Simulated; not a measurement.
**Structure relaxation of W2C**

Method: DFT PBE, scalar-relativistic, plane waves, PAW.

The start is a database structure of W2C, space group Pbcn (No. 60).

The final relaxation ran on this input, with the default PAW datasets:

```yaml
crystal:
  lattice:
    - [4.756322, 0.0, 0.0]
    - [0.0, 6.111034, 0.0]
    - [0.0, 0.0, 5.237265]
  atoms:
    - { symbol: W, position: [0.244805, 0.12358, 0.081187] }
    - { symbol: W, position: [0.744805, 0.37642, 0.918813] }
    - { symbol: W, position: [0.255195, 0.37642, 0.581187] }
    - { symbol: W, position: [0.755195, 0.12358, 0.418813] }
    - { symbol: W, position: [0.244805, 0.87642, 0.581187] }
    - { symbol: W, position: [0.744805, 0.62358, 0.418813] }
    - { symbol: W, position: [0.255195, 0.62358, 0.081187] }
    - { symbol: W, position: [0.755195, 0.87642, 0.918813] }
    - { symbol: C, position: [0.5, 0.12175, 0.75] }
    - { symbol: C, position: [0.0, 0.37825, 0.25] }
    - { symbol: C, position: [0.5, 0.87825, 0.25] }
    - { symbol: C, position: [0.0, 0.62175, 0.75] }
basis:
  ecutwfc: 420
kpoints:
  mp_grid: { grid: [8, 6, 8] }
hamiltonian:
  xc: pbe
scf:
  occupations: { method: gaussian, width: 0.1 }
output:
  forces: true
  stress: true
  eigenvalues: true
relax:
  adjacent_minimum: "off"
  f_tol: 0.01
  max_steps: 80
  cell: { stress_tol: 0.05 }
```

Launched as:

```bash
dft run input.yaml --threads 1 --pin off --max-ram 2560MiB --backend cpu --events-out ev --progress --plain --runs-dir out
```

The run took 5.7 min on 1 thread of Arm Neoverse V2, with other jobs on the host, peak memory 0.96 GiB.

The program printed at the end:

```
SCF converged after 8 iterations
Free energy (F): -84082.757598 eV
Harris-Foulkes:  -84082.757598 eV  (|F-HF|=4.37e-11)
Internal energy: -84082.728733 eV  (E = F + TS)
E sigma→0 (E₀):  -84082.743166 eV
Entropy (-TS):   -0.028866 eV (-2.405 meV/atom)
Fermi energy:    21.364643 eV
--- Per-component energies (eV) ---
  E_band       = -660.968617
  E_kinetic    = 3970.628982
  E_local      = -5363.581705  (includes V_loc(G=0)·N_el)
  E_nonlocal   = 106.873029
  E_hartree    = 1903.353849
  E_xc         = -2332.762531
  E_vxc        = -2155.336908  (∫ρ·V_xc dr)
  E_paw        = -68895.901248  (= ΣΔE_a)
  E_vpaw       = -1026.259221  (= ΣTr[D̂ρ^β])
  E_aug_tail   = -0.000494  (compensation charges beyond the density's cutoff)
  E_ewald      = -13471.338616
  E_smearing   = -0.028866  (= −TS)
  E_closure    = 0.000000  (closes the sum)
  Σ components = -84082.757598   (vs F -84082.757598, Δ=0.00e0)
--- Forces (eV/Å), atoms counted from 1 ---
  atom   1  W      0.00339306    -0.00135035    -0.00088673
  atom   2  W      0.00339306     0.00135035     0.00088673
  atom   3  W     -0.00339306     0.00135035    -0.00088673
  atom   4  W     -0.00339306    -0.00135035     0.00088673
  atom   5  W      0.00339306     0.00135035    -0.00088673
  atom   6  W      0.00339306    -0.00135035     0.00088673
  atom   7  W     -0.00339306    -0.00135035    -0.00088673
  atom   8  W     -0.00339306     0.00135035     0.00088673
  atom   9  C      0.00000000    -0.00384081     0.00000000
  atom  10  C      0.00000000     0.00384081     0.00000000
  atom  11  C      0.00000000     0.00384081     0.00000000
  atom  12  C      0.00000000    -0.00384081     0.00000000
  max |Σ_I F_I| component: 3.90e-18 eV/Å
--- Stress (GPa, compression-positive) ---
       -0.001164       0.000000       0.000000
        0.000000      -0.020403       0.000000
        0.000000       0.000000       0.000639
  P = ⅓ Tr σ = -0.0070 GPa (-0.070 kbar)
--- Relaxed structure (4 steps of the walk, 3 accepted, 1 SCFs on fresh bases) ---
  F+E_penalty+E_count = -84082.75759848 eV   max|allowed force component| = 3.841e-3 eV/Å   (the final SCF, on the basis selected at the relaxed cell)
  cell:  # Å, volume = 151.2501 Å³
    - [4.746573, 0.0, 0.0]
    - [0.0, 6.095691, 0.0]
    - [0.0, 0.0, 5.227483]
  atoms:
    - { symbol: W, position: [0.244528, 0.123358, 0.081036] }
    - { symbol: W, position: [0.744528, 0.376642, 0.918964] }
    - { symbol: W, position: [0.255472, 0.376642, 0.581036] }
    - { symbol: W, position: [0.755472, 0.123358, 0.418964] }
    - { symbol: W, position: [0.244528, 0.876642, 0.581036] }
    - { symbol: W, position: [0.744528, 0.623358, 0.418964] }
    - { symbol: W, position: [0.255472, 0.623358, 0.081036] }
    - { symbol: W, position: [0.755472, 0.876642, 0.918964] }
    - { symbol: C, position: [0.500000, 0.121745, 0.750000] }
    - { symbol: C, position: [0.000000, 0.378255, 0.250000] }
    - { symbol: C, position: [0.500000, 0.878255, 0.250000] }
    - { symbol: C, position: [0.000000, 0.621745, 0.750000] }
```

Absolute energies hang on the potentials; compare differences alone.

The result has space group Pbcn (No. 60). Around W lie 3 C at 2.11–2.13 Å; around C lie 6 W at 2.11–2.13 Å.

Against the elements it lies at -0.03 eV/atom. Formation energies are uncorrected and refer to the elements' standard structures at the same level.

For metals, differences of a few meV/atom aren't resolved. Spin–orbit coupling is left out.

A structure relaxed within its symmetry needn't be a true minimum.